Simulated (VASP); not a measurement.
Write the native input for VASP 6.6.1 that does the following.

```
Task                   : electric field gradients
Functional             : PBEsol
Potentials or basis    : VASP PAW PBE potentials, release 64 (Te, Pd)
Cutoff                 : 520 eV
k mesh                 : 9 × 9 × 6
Occupations            : fermi-dirac, width 0.05 eV
Spin                   : no spin polarisation
Dipole correction      : no
Further INCAR settings : ALGO = Normal; EDIFF = 1e-08; NBANDS = 24
```

The structure of TePd lies in POSCAR:

```
TePd
1.0
    4.1820076164      0.0000000000      0.0000000000
   -2.0910038082      3.6217248346      0.0000000000
    0.0000000000      0.0000000000      5.7379999400
Te Pd
2 2
Direct
    0.3333333333      0.6666666667      0.2500000000
    0.6666666667      0.3333333333      0.7500000000
    0.0000000000      0.0000000000      0.0000000000
    0.0000000000      0.0000000000      0.5000000000
```

The cell is a database's computed one.

The input as run:

INCAR

```
  PREC = Accurate
  ENCUT = 520
  EDIFF = 1E-8
  ISMEAR = -1
  SIGMA = 0.05
  LREAL = False
  LASPH = True
  NELM = 60
  ALGO = Normal
  ISIF = 2
  LWAVE = False
  LCHARG = False
  GGA = PS
  LEFG = True
  NBANDS = 24
```

KPOINTS

```
regular mesh
0
Gamma
  9 9 6
```

Potentials or basis: VASP PAW PBE potentials, release 64 (Te, Pd).

The run is started by

```console
$ cat potpaw_PBE.64/Te/POTCAR potpaw_PBE.64/Pd/POTCAR > POTCAR
$ mpirun -np 1 vasp_std > vasp.out
```

It gave:

```json
{"Pressure": "-3.6 GPa", "Band gap on the k mesh": "none (metal or under the smearing width)"}
```

Caveat: the PAW data sets were made with another functional, which shifts forces and pressure a little.

Run time: 98 s on 1 thread of Intel(R) Xeon(R) Platinum 8488C (Sapphire Rapids), with other jobs on the host, peak memory 0.26 GiB.
